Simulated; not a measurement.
A relaxation computed with an electronic-structure code, from input to last step.

```yaml
crystal:
  lattice:
    - [2.9984621429, 0.0, 0.0]
    - [-1.4992310714, 2.596744388, 0.0]
    - [0.0, 0.0, 3.9879639348]
  atoms:
    - { symbol: Ag, position: [0.0, 0.0, 0.0] }
    - { symbol: B, position: [0.3333333333, 0.6666666667, 0.5] }
    - { symbol: B, position: [0.6666666667, 0.3333333333, 0.5] }
basis:
  ecutwfc: 420
kpoints:
  mp_grid: { grid: [18, 18, 14] }
hamiltonian:
  xc: pbesol
scf:
  occupations: { method: gaussian, width: 0.1 }
output:
  forces: true
  stress: true
  eigenvalues: true
relax:
  adjacent_minimum: "off"
  f_tol: 0.008
  max_steps: 40
  cell: { stress_tol: 0.015, fix: [c, angles] }
```

```bash
dft run input.yaml --threads 1 --pin off --max-ram 2560MiB --backend cpu --events-out ev --progress --plain --runs-dir out
```

Theory: DFT PBEsol, scalar-relativistic, plane waves, PAW.

Of 4 frames 3 are shown, positions in Å and forces in eV/Å; the SCF threshold varies from step to step. Steps run on the plane waves of an earlier cell, with a Pulay correction in the pressure. The basis is chosen afresh for the last frame, the zero of the energies, and at times for earlier ones too; energy and pressure step there, also at an unchanged geometry.

```xyz
3
Lattice="2.9985 0.0000 0.0000 -1.4992 2.5967 0.0000 0.0000 0.0000 3.9880" Properties=species:S:1:pos:R:3:forces:R:3 pbc="T T T" step=1 free_energy_over_end_meV_per_atom=0.04 pressure_GPa=-0.28
Ag    0.0000    0.0000    0.0000    0.0000    0.0000    0.0000
B     0.0000    1.7312    1.9940    0.0000    0.0000    0.0000
B     1.4992    0.8656    1.9940    0.0000    0.0000    0.0000
3
Lattice="3.0009 0.0000 0.0000 -1.5005 2.5989 0.0000 0.0000 0.0000 3.9880" Properties=species:S:1:pos:R:3:forces:R:3 pbc="T T T" step=2 free_energy_over_end_meV_per_atom=0.02 pressure_GPa=-0.60
Ag    0.0000    0.0000    0.0000    0.0000    0.0000    0.0000
B     0.0000    1.7326    1.9940    0.0000    0.0000    0.0000
B     1.5005    0.8663    1.9940    0.0000    0.0000    0.0000
3
Lattice="3.0017 0.0000 0.0000 -1.5008 2.5995 0.0000 0.0000 0.0000 3.9880" Properties=species:S:1:pos:R:3:forces:R:3 pbc="T T T" step=4 free_energy_over_end_meV_per_atom=0.00 pressure_GPa=-0.69
Ag    0.0000    0.0000    0.0000    0.0000    0.0000    0.0000
B     0.0000    1.7330    1.9940    0.0000    0.0000    0.0000
B     1.5008    0.8665    1.9940    0.0000    0.0000    0.0000
```

The run took 87 s on 1 thread of Arm Neoverse V1, on a shared host, peak memory 0.61 GiB.